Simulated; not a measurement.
Runs of the program on MoSe2. The cell holds a slab with vacuum, 6 atoms: a = 3.321 Å, b = 3.321 Å, c = 22.894 Å, α = 90.00°, β = 90.00°, γ = 120.00°.

| task | level | cell | cutoff (eV) | points for each segment of the path | gap on the mesh (eV) | relaxed volume (Å³/atom) | largest force (eV/Å) |
| --- | --- | --- | --- | --- | --- | --- | --- |
| relaxation of cell and atoms | LDA | relaxed | 420 | - | (b) | (c) | 0.01 |
| band structure | r2SCAN | as given | 500 | 14 | 1.36 | - | 0.02 |
| band structure | LDA | as given | 420 | 14 | 1.26 | - | 0.41 |
| relaxation of cell and atoms | PBEsol | relaxed | 420 | - | 1.34 | 35.17 | - |
| band structure | PBEsol | as given | 420 | 14 | 1.28 | - | (a) |

Alike in all rows: potentials or basis built-in PAW; no spin polarisation; k mesh 9 × 9 × 2; smearing fermi-dirac 0.05 eV.

Estimate the missing entries.

(a) 0.15; (b) 1.20; (c) 34.58.

Caveats: the PAW data sets come from PBE, with cores solved anew for the run's functional, which leaves a small shift of forces and pressure; odd divisions of the mesh miss points on the zone boundary, where band edges often lie, so the gap on the mesh can be too wide (some runs); the plane-wave basis is chosen anew once the cell has moved, so the energies of steps on either side of that aren't comparable (some runs).

A k mesh can miss the band edges, and the runs leave out spin-orbit coupling on Mo, Se.

Runs at the PBE level aren't shown here.

Wall time of the runs with 6 atoms in the input: PBEsol band structure, 39 s; LDA band structure, 61 s; PBEsol cell relaxation, 69 s; LDA cell relaxation, 76 s; r2SCAN band structure, 1.7 min. They ran on one thread of Intel Xeon at 2.3 GHz. The times give a sense of scale, and aren't a controlled comparison. The hosts were shared, and the program was a development build.
